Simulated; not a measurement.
The system is Si.

```
CELL_PARAMETERS angstrom
0.00000 2.72185 2.72185
2.72185 0.00000 2.72185
2.72185 2.72185 0.00000
ATOMIC_POSITIONS crystal
Si 0.50000 0.50000 0.50000
Si 0.75000 0.75000 0.75000
```

Base run:

| Quantity | Value |
| --- | --- |
| Program | unnamed code |
| Functional | PBE |
| Potentials or basis | built-in PAW |
| Cutoff | 500 eV |
| Density cutoff | 2000 eV |
| k mesh | 8 × 8 × 8 |
| Occupations | fermi-dirac, width 0.05 eV |
| Spin | no spin polarisation |

Its results: band gap on the k mesh 0.63 eV, indirect (least direct gap 2.56 eV); pressure 1.3 GPa.

The run is repeated on the same cell with these changes: functional from PBE to RPBE; cutoff from 500 eV to 420 eV (not typed: the program's choice for these potentials). What comes out?

Band gap on the k mesh 0.68 eV, indirect (least direct gap 2.56 eV); pressure 2.9 GPa.

RPBE binds less tightly than PBE, so the same cell stands under more pressure.

Caveats: the PAW data sets come from PBE, with cores solved anew for the run's functional, which leaves a small shift of forces and pressure (some runs).

A k mesh can miss the band edges.

Wall-clock times with 2 atoms in the input: PBE single point, 0.56 s; RPBE band structure, 1.3 s. They ran on 2 threads of Arm Neoverse V1. Each time covers all that its run computed. The hosts were shared, so the times are rough. The program was a development build.
